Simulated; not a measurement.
# How far is PAW off for TiS2?

```
CELL_PARAMETERS angstrom
3.41200 -0.01706 -0.01706
-1.72077 2.96341 -0.00624
-0.02848 -0.02848 5.69500
ATOMIC_POSITIONS crystal
Ti 0.00000 0.00000 0.00000
S 0.33333 0.66667 0.25000
S 0.66667 0.33333 0.75000
```

Atoms are numbered in the order listed.

The conventional cell has a = 3.397 Å, b = 3.412 Å, c = 5.695 Å, α = 89.43°, β = 89.22°, γ = 60.43°. Ti (atom 1) is surrounded by 6 S at 2.42 to 2.44 Å. S (atom 2) has 3 Ti at 2.42 to 2.44 Å as nearest neighbours.

The cell is COD entry 1537865, as deposited and not checked against the literature; nothing was relaxed. It is an old determination, and later ones may differ. The listed cell was then made from it by scaling, straining or moving an atom.

All numbers are computed: DFT, PBE, PAW with the program's default frozen-core files, scalar-relativistic; DFT, PBE, all-electron LAPW, scalar-relativistic.

For PAW: a Γ-centred 14×14×7 k mesh, Fermi–Dirac smearing of 0.05 eV, cutoff 420 eV, no spin polarisation. LAPW targets a basis error of 1 meV/atom. The runs share mesh, smearing and spin set-up. Plane-wave (PAW) pressures include the program's estimate of the Pulay term.

Stress and pressure are positive in compression.

The change that made this cell: equal xy, yz and zx engineering shear strains of -1 %.

PAW results:

```tsv
quantity	PAW
pressure (GPa)	0.42
stress xx (GPa)	-0.09
stress yy (GPa)	0.32
stress zz (GPa)	1.02
stress yz (GPa)	0.78
stress xz (GPa)	0.57
stress xy (GPa)	0.38
force on S2, z (eV/Å)	-0.140
```

(1) What does all-electron LAPW give for the same quantities?

Results:

(1) 
| quantity | LAPW |
| --- | --- |
| pressure (GPa) | 0.43 |
| stress xx (GPa) | -0.08 |
| stress yy (GPa) | 0.33 |
| stress zz (GPa) | 1.04 |
| stress yz (GPa) | 0.78 |
| stress xz (GPa) | 0.57 |
| stress xy (GPa) | 0.38 |
| force on S2, z (eV/Å) | -0.139 |

Timing: of two timed runs behind this (inputs of 3 atoms), the shorter needed 29 s of wall time and the longer 4.1 min, on one thread of Arm Neoverse V1. Launch command: `dft run input.yaml --threads 1 --pin off --max-ram 6144MiB --backend cpu --events-out ev --progress --plain --runs-dir out`. The hosts were shared, and the program was a development build.
